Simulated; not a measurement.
# NaVS2 (R-3m): equation of state

Aim: energy against volume of NaVS2 in PBE, for its equilibrium volume and stiffness.

All numbers are computed with an electronic-structure code; they aren't measurements. Logs are shortened: lines on timing, memory, paths and dates and some standing lists are left out, and cuts for length are marked.

### 1 The crystal as given

Symmetry: R-3m, No. 166, trigonal system. Conventional cell: a = 3.599 Å, b = 3.599 Å, c = 19.383 Å, α = 90.00°, β = 90.00°, γ = 120.00°. V (site symmetry -3m) has 6 S at 2.47 Å as nearest neighbours. Around S (site symmetry 3m) lie 3 V at 2.47 Å and 3 Na at 2.81 Å. Around Na (site symmetry -3m) lie 6 S at 2.81 Å.

The cell comes from a database or a generator and needn't be the stable form of this composition.

### 2 Single point, PBE, collinear spin, ferromagnetic start, 17.03 Å³/atom (volume scaled by 0.94)

File input.yaml:

```yaml
crystal:
  lattice:
    - [1.7625702752, 1.0176204228, 6.3291594297]
    - [-1.7625702752, 1.0176204228, 6.3291594297]
    - [0.0, -2.0352408457, 6.3291594297]
  atoms:
    - { symbol: V, position: [0.0, 0.0, 0.0], spin: 2.0 }
    - { symbol: S, position: [0.73562113, 0.73562113, 0.73562113] }
    - { symbol: S, position: [0.26437887, 0.26437887, 0.26437887] }
    - { symbol: Na, position: [0.5, 0.5, 0.5] }
hamiltonian:
  xc: pbe
  pseudopotentials: { kind: paw }
magnetization:
  spin_polarized: true
kpoints:
  mp_grid: { grid: [9, 9, 9] }
scf:
  occupations: { method: fermi_dirac, width: 0.05 }
output:
  forces: true
  stress: true
  eigenvalues: true
  write_density: true
  write_potential: true
  elf: true
  volumetric_format: npy
```

Potentials or basis: built-in PAW.

Command:

```sh
$ dft run input.yaml --threads 2 --pin off --max-ram 5120MiB --backend cpu --events-out ev --progress --plain --runs-dir out
```

Log:

```text
Warning: RAYON_NUM_THREADS=2 ignored (pool sized by the plan → 2); use --threads N
basis.fft_grid_basis auto: the FFT boxes are laid along the combinations [[1, -1, 0], [0, 1, 0], [0, -1, 1]] of the cell's own vectors, 3.525, 6.648 and 3.525 Å long. The dense box has 24×45×24 points. Along the cell's own vectors, as sized, it would have 45×45×45, 3.52 times as many. Of the 12 symmetry operations that the crystal satisfies within crystal.symmetry.tolerance (time reversal apart; of a slab, those that keep its plane) the dense box along the cell's own vectors carries 12, and the one as laid loses 8 of those. basis.fft_grid_basis: typed keeps the cell's own vectors: state it where this run's energies or levels are differenced outside the engine with another run's, or held beside a run that keeps those vectors. Those combinations have planes normal to reciprocal vector 3, as the cell's own vectors have. Each planar average written beside output.write_density, output.write_potential has a row for each plane of the box: 24. The volumetric files lie along those combinations, not along the cell's own vectors: a cube or XSF file states them, and fields.json those of NumPy files.
Engine: dft, aarch64-unknown-linux-gnu
Pseudopotentials: kind: paw
Pseudopotential: V, paw, valence charge 13, recommended cutoff 420 eV (normal), V.paw
Pseudopotential: S, paw, valence charge 6, recommended cutoff 420 eV (normal), S.paw
Pseudopotential: Na, paw, valence charge 9, recommended cutoff 420 eV (normal), Na.paw
Functional definition: PBE
  parameter kappa = 0.804
  parameter beta = 0.06672455060314922
  exchange = pbe_x(kappa = kappa, mu = beta*pi^2/3)
  correlation = pbe_c(beta = beta)
Crystal: 4 atoms, lattice volume = 68.113 Å³
Basis set: ecut = 420 eV, 1311 PW (Γ), FFT grids on a1−a2, a2, −a2+a3, exchange–correlation on 48×90×48 points (8 copies of the dense FFT grid, shifted against one another)
Bands: 22, of which v1, the nominal top of the filled ones, is band 17 counted from 1 (16 counted from 0)
Symmetry: 12 space group operations
Space group: R-3m (ITA 166), of the structure as read, at distance tolerance 4.1e-5 Å
Magnetic group: BNS 166.97 (UNI 1327), of the structure as read, at distance tolerance 4.1e-5 Å
k-points: 85 of 729
Non-local potential: V, projectors of the file, l = 0: 3, l = 1: 2, l = 2: 3, l = 3: 1
Non-local potential: S, projectors of the file, l = 0: 2, l = 1: 2, l = 2: 2
Non-local potential: Na, projectors of the file, l = 0: 3, l = 1: 2, l = 2: 1
PAW form: soft (Blöchl's): semilocal exchange-correlation on the pseudo side does not see the compensation charge
PAW one-centre angular grid: V, 590 points (default); XC on 64 Gauss nodes
PAW one-centre angular grid: S, 110 points (default); XC on 64 Gauss nodes
PAW one-centre angular grid: Na, 110 points (default); XC on 64 Gauss nodes
Initial density: superposition of atomic densities (chi_scale 0.1, normalization cell, long waves kept (reshape's long-wave potential 0.14 eV rms))
Starting moments: Σ|m| = 2 μB on 1 of 4 sites
Initial wavefunctions: pseudopotential atomic-orbital guess
Functional: x = pbe(κ = 0.804, μ = 0.2195149727645171), c = pbe(β = 0.06672455060314922)
SCF iter   1: F=—  HF=-6207.671220 eV  |F-HF|=—  |Δ(HF+E_count)|=         —  Δρ=3.09e-2 (↑3.09e-2 ↓2.42e-2)  dr2=2.28e0  dr2_m=8.94e-2  M=1.800 μB ∫|m|=1.876 μB  β_m=0.30  ethr=3.10e-3  ⟨swp⟩=5.3  Hψ=15509  notcnv=0
Mixer restart at iter 1: flushing history
preconditioner: auto → Kerker (q_TF=auto, 2.430 Å⁻¹)  [metal: Δε(μ)=0.004 eV  Ē_g=7.988 eV  σ=0.050 eV  W_gap=0.02  n_scr=16 (ndim 8)  ℏωp=19.1 eV  f_vac=0.000  D(μ)=5.21/eV (n_scr^D=60)]
spin=Collinear: Kerker preconditioning applied to the charge; magnetization (m = ρ↑ − ρ↓) channel mixes plain (no charge-response kernel on spin).
SCF iter   2: F=—  HF=-6207.167492 eV  |F-HF|=—  |Δ(HF+E_count)|=   5.04e-1  Δρ=1.94e-2 (↑1.94e-2 ↓1.74e-2)  dr2=1.09e0  dr2_m=3.90e-2  M=1.956 μB ∫|m|=2.059 μB  β_m=0.51  ethr=3.10e-3  ⟨swp⟩=2.0  Hψ=5784  notcnv=0  defer=29
SCF iter   3: F=—  HF=-6207.017810 eV  |F-HF|=—  |Δ(HF+E_count)|=   1.50e-1  Δρ=7.19e-3 (↑7.19e-3 ↓6.26e-3)  dr2=1.93e-1  dr2_m=4.35e-3  M=1.999 μB ∫|m|=2.161 μB  β_m=0.64  ethr=3.10e-3  ⟨swp⟩=2.0  Hψ=6600  notcnv=0  defer=31
SCF iter   4: F=—  HF=-6207.037900 eV  |F-HF|=—  |Δ(HF+E_count)|=   2.01e-2  Δρ=2.54e-3 (↑2.54e-3 ↓2.52e-3)  dr2=3.20e-2  dr2_m=2.10e-4  M=2.000 μB ∫|m|=2.187 μB  β_m=0.81  ethr=5.68e-4  ⟨swp⟩=2.1  Hψ=5886  notcnv=0  defer=31
SCF iter   5: F=—  HF=-6207.028316 eV  |F-HF|=—  |Δ(HF+E_count)|=   9.58e-3  Δρ=1.93e-3 (↑1.93e-3 ↓1.05e-3)  dr2=4.64e-3  dr2_m=4.07e-4  M=2.000 μB ∫|m|=2.191 μB  β_m=0.88  ethr=9.41e-5  ⟨swp⟩=2.1  Hψ=6787  notcnv=0  defer=31
SCF iter   6: F=—  HF=-6207.030635 eV  |F-HF|=—  |Δ(HF+E_count)|=   2.32e-3  Δρ=8.72e-4 (↑8.72e-4 ↓3.55e-4)  dr2=1.47e-3  dr2_m=1.35e-4  M=2.000 μB ∫|m|=2.191 μB  β_m=0.94  ethr=1.36e-5  ⟨swp⟩=3.0  Hψ=7189  notcnv=0  defer=31
SCF iter   7: F=—  HF=-6207.030619 eV  |F-HF|=—  |Δ(HF+E_count)|=   1.56e-5  Δρ=3.12e-4 (↑3.12e-4 ↓1.55e-4)  dr2=1.43e-4  dr2_m=2.29e-5  M=2.000 μB ∫|m|=2.191 μB  β_m=0.97  ethr=4.32e-6  ⟨swp⟩=2.5  Hψ=5528  notcnv=0  defer=31
SCF iter   8: F=—  HF=-6207.030607 eV  |F-HF|=—  |Δ(HF+E_count)|=   1.26e-5  Δρ=1.12e-4 (↑9.58e-5 ↓1.12e-4)  dr2=2.87e-5  dr2_m=6.56e-7  M=2.000 μB ∫|m|=2.191 μB  β_m=0.98  ethr=4.20e-7  ⟨swp⟩=2.7  Hψ=6515  notcnv=0  defer=31
SCF iter   9: F=—  HF=-6207.030606 eV  |F-HF|=—  |Δ(HF+E_count)|=   2.61e-7  Δρ=5.78e-5 (↑5.78e-5 ↓3.13e-5)  dr2=8.67e-6  dr2_m=1.44e-7  M=2.000 μB ∫|m|=2.190 μB  β_m=0.99  ethr=8.44e-8  ⟨swp⟩=2.0  Hψ=6750  notcnv=0  defer=31
SCF iter  10: F=—  HF=-6207.030607 eV  |F-HF|=—  |Δ(HF+E_count)|=   5.91e-7  Δρ=2.47e-5 (↑2.47e-5 ↓8.39e-6)  dr2=1.60e-6  dr2_m=6.21e-8  M=2.000 μB ∫|m|=2.190 μB  β_m=1.00  ethr=2.55e-8  ⟨swp⟩=1.5  Hψ=4035  notcnv=0  defer=31
SCF iter  11: F=—  HF=-6207.030607 eV  |F-HF|=—  |Δ(HF+E_count)|=   1.52e-8  Δρ=3.36e-6 (↑3.36e-6 ↓2.00e-6)  dr2=4.36e-8  dr2_m=6.38e-10  M=2.000 μB ∫|m|=2.190 μB  β_m=1.00  ethr=4.71e-9  ⟨swp⟩=2.0  Hψ=4798  notcnv=0  defer=31
SCF iter  12: F=-6207.030607 eV  HF=-6207.030607 eV  |F-HF|=4.09e-10  |Δ(HF+E_count)|=   8.68e-9  Δρ=8.25e-7 (↑8.25e-7 ↓7.15e-7)  dr2=2.17e-9  dr2_m=2.37e-11  M=2.000 μB ∫|m|=2.190 μB  ethr=1.28e-10  ⟨swp⟩=6.0  Hψ=20222  notcnv=0
SCF 1 converged in 12 iterations: F = -6207.030607 eV  dr2 = 2.17e-9
SCF converged after 12 iterations
Magnetization: 1.9999 μB (17.9999 up, 16.0001 down)
Absolute magnetization: 2.1905 μB (∫|ρ↑−ρ↓|, with the PAW one-centre terms)
Spin contamination: 0.0316 ħ² per cell (⟨S²⟩ above its minimum at these occupations)
Per-site moments (μB) at R_I (Å): [(1.6817769918955632, 0.9982497302210418), (-0.02607513506331426, 0.9982497302210418), (-0.02607513506331439, 0.9982497302210421), (0.0007060026020295301, 1.1360143904392166)]
Free energy (F): -6207.030607 eV
Harris-Foulkes:  -6207.030607 eV  (|F-HF|=4.09e-10)
Internal energy: -6206.991843 eV  (E = F + TS)
E sigma→0 (E₀):  -6207.011225 eV
Entropy (-TS):   -0.038763 eV (-9.691 meV/atom)
Fermi energy:    8.790363 eV
--- Per-component energies (eV) ---
  E_band       = -403.354897
  E_kinetic    = 674.300197
  E_local      = -2836.687960  (includes V_loc(G=0)·N_el)
  E_nonlocal   = 128.201233
  E_hartree    = 1136.165713
  E_xc         = -365.673419
  E_vxc        = -393.006273  (∫ρ·V_xc dr)
  E_paw        = -2577.591149  (= ΣΔE_a)
  E_vpaw       = -248.494956  (= ΣTr[D̂ρ^β])
  E_aug_tail   = 0.000256  (compensation charges beyond the density's cutoff)
  E_ewald      = -2365.706714
  E_smearing   = -0.038763  (= −TS)
  E_closure    = 0.000000  (closes the sum)
  Σ components = -6207.030607   (vs F -6207.030607, Δ=0.00e0)
--- Forces (eV/Å), atoms counted from 1 ---
  atom   1  V      0.00000000     0.00000000    -0.00000000
  atom   2  S      0.00000000    -0.00000000     0.19365288
  atom   3  S      0.00000000     0.00000000    -0.19365288
  atom   4  Na    -0.00000000     0.00000000     0.00000000
  max |Σ_I F_I| component: 2.78e-17 eV/Å
--- Stress (GPa, compression-positive) ---
        4.808496       0.000000       0.000000
        0.000000       4.808496      -0.000000
       -0.000000      -0.000000       5.641550
  P = ⅓ Tr σ = 5.0862 GPa (50.862 kbar)
--- Band table (eV; the first three rows and the last of 170) ---
  k-point 0 ↑: bands = ["-56.4825", "-43.1478", "-30.3651", "-30.3034", "-30.3034", "-15.0829", "-15.0572", "-15.0572", "-5.5426", "-4.0045", "2.7802", "5.0433", "5.0433", "7.2534", "7.7993", "7.7993", "7.8697", "7.8697", "8.4029", "11.2184", "11.2184", "12.6353"]
  k-point 1 ↑: bands = ["-56.4820", "-43.1474", "-30.3641", "-30.3093", "-30.3048", "-15.0811", "-15.0644", "-15.0588", "-5.4097", "-3.9750", "2.9480", "4.7502", "5.0937", "6.7393", "7.1597", "7.3631", "8.0827", "8.4375", "8.6238", "10.7433", "11.1008", "13.0975"]
  k-point 2 ↑: bands = ["-56.4810", "-43.1465", "-30.3616", "-30.3242", "-30.3084", "-15.0825", "-15.0763", "-15.0627", "-5.0431", "-3.9000", "3.3967", "4.2178", "5.2072", "5.3136", "6.5993", "7.1446", "7.9964", "8.7527", "8.8953", "10.4204", "10.9593", "13.9005"]
  k-point 84 ↓: bands = ["-54.6477", "-43.1477", "-28.6059", "-28.4651", "-28.4600", "-15.0842", "-15.0639", "-15.0583", "-5.2173", "-4.2013", "4.0743", "4.7793", "5.5036", "6.2587", "6.9239", "7.3916", "9.7467", "10.0237", "10.5595", "11.4635", "11.8738", "14.1498"]
```

Wall time 13 s (2 threads of Arm Neoverse V1, shared host); peak memory 0.49 GiB.

Results:

- Free energy: -6207.0306 eV
- Pressure: 5.1 GPa
- Largest force: 0.194 eV/Å
- Band gap on the k mesh: none (metal or under the smearing width)
- Net moment: 2.00 μB per cell
- Absolute moment: 2.19 μB per cell
- Site moments: V +1.68; S -0.03; Na +0.00 μB

### 3 Single point, PBE, collinear spin, ferromagnetic start, 17.39 Å³/atom (volume scaled by 0.96)

Changes to input.yaml since step 2:

```diff
@@ -2,5 +2,5 @@
   lattice:
-    - [1.7625702752, 1.0176204228, 6.3291594297]
-    - [-1.7625702752, 1.0176204228, 6.3291594297]
-    - [0.0, -2.0352408457, 6.3291594297]
+    - [1.7749831509, 1.024787, 6.3737324435]
+    - [-1.7749831509, 1.024787, 6.3737324435]
+    - [0.0, -2.0495739999, 6.3737324435]
   atoms:
@@ -23,5 +23 @@
   eigenvalues: true
-  write_density: true
-  write_potential: true
-  elf: true
-  volumetric_format: npy
```

Potentials or basis: built-in PAW.

Command:

```sh
$ dft run input.yaml --threads 2 --pin off --max-ram 5120MiB --backend cpu --events-out ev --progress --plain --runs-dir out
```

Wall time 10 s (2 threads of Arm Neoverse V1, shared host); peak memory 0.49 GiB.

The run converged. Its results:

| Quantity | Value |
| --- | --- |
| Free energy | -6207.0676 eV |
| Pressure | 3.1 GPa |
| Largest force | 0.055 eV/Å |
| Band gap on the k mesh | none (metal or under the smearing width) |
| Net moment | 2.00 μB per cell |
| Absolute moment | 2.21 μB per cell |
| Site moments | V +1.70; S -0.03; Na +0.00 μB |

### 4 Single point, PBE, collinear spin, ferromagnetic start, 17.75 Å³/atom (volume scaled by 0.98)

Changes to input.yaml since step 3:

```diff
@@ -2,5 +2,5 @@
   lattice:
-    - [1.7749831509, 1.024787, 6.3737324435]
-    - [-1.7749831509, 1.024787, 6.3737324435]
-    - [0.0, -2.0495739999, 6.3737324435]
+    - [1.7872248008, 1.0318547199, 6.4176906081]
+    - [-1.7872248008, 1.0318547199, 6.4176906081]
+    - [0.0, -2.0637094397, 6.4176906081]
   atoms:
```

Command:

```sh
$ dft run input.yaml --threads 2 --pin off --max-ram 5120MiB --backend cpu --events-out ev --progress --plain --runs-dir out
```

It took 11 s on 2 threads of Arm Neoverse V1, shared host; peak memory 0.49 GiB.

It converged, with:

* Free energy: -6207.0876 eV
* Pressure: 1.4 GPa
* Largest force: 0.073 eV/Å
* Band gap on the k mesh: none (metal or under the smearing width)
* Net moment: 2.00 μB per cell
* Absolute moment: 2.23 μB per cell
* Site moments: V +1.72; S -0.04; Na -0.00 μB

### 5 Single point, PBE, collinear spin, ferromagnetic start, 18.12 Å³/atom

Changes to input.yaml since step 4:

```diff
@@ -2,5 +2,5 @@
   lattice:
-    - [1.7872248008, 1.0318547199, 6.4176906081]
-    - [-1.7872248008, 1.0318547199, 6.4176906081]
-    - [0.0, -2.0637094397, 6.4176906081]
+    - [1.7993010104, 1.0388269227, 6.4610546979]
+    - [-1.7993010104, 1.0388269227, 6.4610546979]
+    - [0.0, -2.0776538454, 6.4610546979]
   atoms:
```

Command:

```sh
$ dft run input.yaml --threads 2 --pin off --max-ram 5120MiB --backend cpu --events-out ev --progress --plain --runs-dir out
```

It took 11 s on 2 threads of Arm Neoverse V1, shared host; peak memory 0.5 GiB.

The run converged. Its results:

| Item | Value |
| --- | --- |
| Free energy | -6207.0926 eV |
| Pressure | -0.2 GPa |
| Largest force | 0.192 eV/Å |
| Band gap on the k mesh | none (metal or under the smearing width) |
| Net moment | 2.00 μB per cell |
| Absolute moment | 2.25 μB per cell |
| Site moments | V +1.74; S -0.04; Na -0.00 μB |

[end of part 1 of 2]
